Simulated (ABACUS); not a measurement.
## Sb: equation of state with PBE

Crystal: Sb.

```
Sb
1.0
     2.15420    1.24373    3.75800
    -2.15420    1.24373    3.75800
     0.00000   -2.48746    3.75800
Sb
2
Cartesian
  0.0000 0.0000 8.6416
  0.0000 0.0000 2.6324
```

- Program: ABACUS 3.10.1
- Task: equation of state
- Functional: PBE
- Potentials or basis: PseudoDojo NC SR 0.4.1 PBE standard
- Cutoff: 1361 eV
- Density cutoff: 5442 eV
- Basis: DZP LCAO (the cutoffs set its grid)
- k mesh: 8 × 8 × 8
- Occupations: fermi-dirac, width 0.05 eV
- Spin: no spin polarisation
- Orbital files: Sb Sb_confined-atom_8au_2s2p2d.orb
- Radial cutoff of the potentials (pseudo_rcut): 10 bohr
- SCF threshold on the density: 1e-07
- Max SCF steps: 100
- Eigensolver: genelpa
- Mixing: broyden
- Mixing share: 0.7
- Symmetry key: 1
- Bands: 19

| Item | Value |
| --- | --- |
| Equilibrium volume | 32.25 Å³/atom (rough: see the caveat) |
| Bulk modulus at fixed shape and positions | 49 GPa (rough) |

Energy against volume, from the lowest point:
```tsv
volume (Å³/atom)	energy (meV/atom)
28.393	90.25
28.998	61.61
29.602	39.23
30.206	22.37
30.810	10.59
31.414	3.25
32.018	0.00
```

All runs of the series together: 44 s on 4 threads of AMD EPYC 7B13 (Zen 3), on a shared host.

Caveat: the atomic orbitals were generated for these runs and aren't a published set; the minimum lies near or beyond the end of the volumes run; the cell was scaled at fixed shape and fractional positions, which overstates the stiffness of a crystal with free parameters, most of all of layers and chains; the basis of atomic orbitals isn't converged, which shifts pressures, moduli and gaps. The run has no spin-orbit coupling, so splittings on Sb are missing.
